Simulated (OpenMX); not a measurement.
# Nb3Si in OpenMX: the effect of dispersion

Crystal: Nb3Si.

```xyz
4
Lattice="4.2200 0.0000 0.0000 0.0000 4.2200 0.0000 0.0000 0.0000 4.2200" Properties=species:S:1:pos:R:3 pbc="T T T"
Nb    2.1100    2.1100    0.0000
Nb    2.1100    0.0000    2.1100
Nb    0.0000    2.1100    2.1100
Si    0.0000    0.0000    0.0000
```

Alike in all runs:

```yaml
Program: OpenMX 3.8.5
Task: single point
Functional: PBE
Potentials_or_basis: OpenMX 2013 PBE set, Nb7.0-s3p2d2, Si7.0-s2p2d1, grid cutoff 400 Ry
k_mesh: 5 × 5 × 5
Occupations: fermi-dirac, width 0.05 eV
Spin: no spin polarisation
```

| dispersion | pressure (GPa) |
| --- | --- |
| none | -14.2 |
| D3 | -18.3 |
| D3(BJ) | ? |
| D4 | -16.9 |

Task: What does the run with dispersion D3(BJ) give?

Result: Pressure -19.4 GPa.

Caveats: the basis of atomic orbitals isn't converged, which shifts pressures, moduli and gaps; pairwise dispersion overbinds metals, which lowers pressure and volume (some runs).

Time and hardware: 4 timed runs behind this (inputs of 4 atoms) took 2.8 to 3.1 min of wall time each, on one thread of AMD EPYC 7R43 (Zen 3). Of these: PBE+D4 single point, 2.8 min; PBE single point, 3.1 min. Each time covers all that its run computed. The hosts were shared with other jobs.
